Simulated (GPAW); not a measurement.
Crystal: TaRu.

```
Ta Ru
1.0
     3.18700    0.00000    0.00000
     0.00000    3.18700    0.00000
     0.00000    0.00000    3.18700
Ta Ru
1 1
Cartesian
  1.5935 1.5935 1.5935
  0.0000 0.0000 0.0000
```

```yaml
Program: GPAW 26.7.0
Task: relaxation of cell and atoms
Functional: AM05
Potentials_or_basis: PAW data sets generated in the run's folder for this functional
Cutoff: 600 eV
Basis: pw
k_mesh: 7 × 7 × 7
Occupations: fermi-dirac, width 0.05 eV
Spin: no spin polarisation
```

At the start: pressure -12.5 GPa; volume 16.19 Å³/atom.

Question: Where does the relaxation end?

Answer: Over 4 steps the energy falls by 32.6 meV/atom and the volume is 15.38 Å³/atom (-5.0 %); space group Pm-3m (No. 221, to 0.05 Å).

Step by step:
```
step  energy change (eV)  largest force (eV/Å)  pressure (GPa)  volume (Å³)
   1              0.0000                0.0000          -12.50        32.37
   2             -0.0508                0.0000           -6.21        31.51
   3             -0.0651                0.0000            0.40        30.72
   4             -0.0652                0.0000            0.00        30.76
```

Final structure:
```xyz
2
Lattice="3.1334 0.0000 0.0000 0.0000 3.1334 0.0000 0.0000 0.0000 3.1334" Properties=species:S:1:pos:R:3 pbc="T T T"
Ta    1.5667    1.5667    1.5667
Ru    0.0000    0.0000    0.0000
```

Caveat: the real-space grid changes only in steps as the cell moves.

Timing: the AM05 cell relaxation behind this (2 atoms in its input) took 50 s of wall time on one thread of Arm Neoverse V1. The host was shared, so the time is rough.
